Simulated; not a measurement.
## Notes on BaAg2S2

```
Ba Ag S
1.0
     4.45632    0.00000    0.00000
    -2.22816    3.85929    0.00000
     0.00000    0.00000    7.30934
Ba Ag S
1 2 2
Cartesian
  0.0000 0.0000 0.0000
  -0.0002 2.5730 4.5501
  2.2284 1.2863 2.7593
  -0.0002 2.5730 1.8485
  2.2284 1.2863 5.4608
```

Single point with r2SCAN, no spin polarisation. Cutoff 500 eV, PAW datasets, 7×7×4 Γ-centred k mesh, methfessel-paxton filling (width 0.0879 eV).

**Question.** Which atom feels the largest force, and which way?

**Answer.** The largest is on S4 (and as large on other atoms): 0.16 eV/Å, components (0.00, 0.00, 0.16). It makes 0° with the line to a nearest neighbour, Ag2 at 2.70 Å, pointing towards it.

**Question.** Is there a gap, and of what kind?

**Answer.** The gap is 1.33 eV, direct at the points sampled.

**Question.** Give the Bader charges.

**Answer.** Bader charges in e: Ba +1.45, Ag +0.36, S -1.09. In the mean Ba gives up most and S takes most.

**Question.** What is the formation energy?

**Answer.** -1.04 eV an atom against the elements' usual phases (free molecules for gases, crystals otherwise, with no correction for O₂ or N₂), so it is bound against them; other compounds may still compete. Relaxing would lower it.

**Question.** What is the character of the valence top and the conduction bottom?

**Answer.** Within 0.7 eV of the edges, the states project mainly on S p (65 %) and Ag d (30 %) below the gap and on Ag s (37 %), S s (21 %) and Ba s (20 %) above it.

**Question.** What does the stress say?

**Answer.** The pressure is -2.1 GPa (compression positive), so with the atoms held at these fractions the cell would first shrink.

**Question.** What do density and ELF say about some of the short contacts?

**Answer.** Ag–S at 2.70 Å: least valence density 0.29 e/Å³ and ELF 0.15 there. Ag–Ag at 3.13 Å: least valence density 0.12 e/Å³ and ELF 0.08 there. Ba–S at 3.17 Å: least valence density 0.15 e/Å³ and ELF 0.11 there, a closed-shell (ionic or weak) contact. Both are smooth PAW fields, read partly inside the augmentation spheres.

Origin: a database entry at a rescaled volume.

Timing: the run behind this (5 atoms in its input) needed 47 s of wall time on one thread (processor not recorded). The program was a development build.
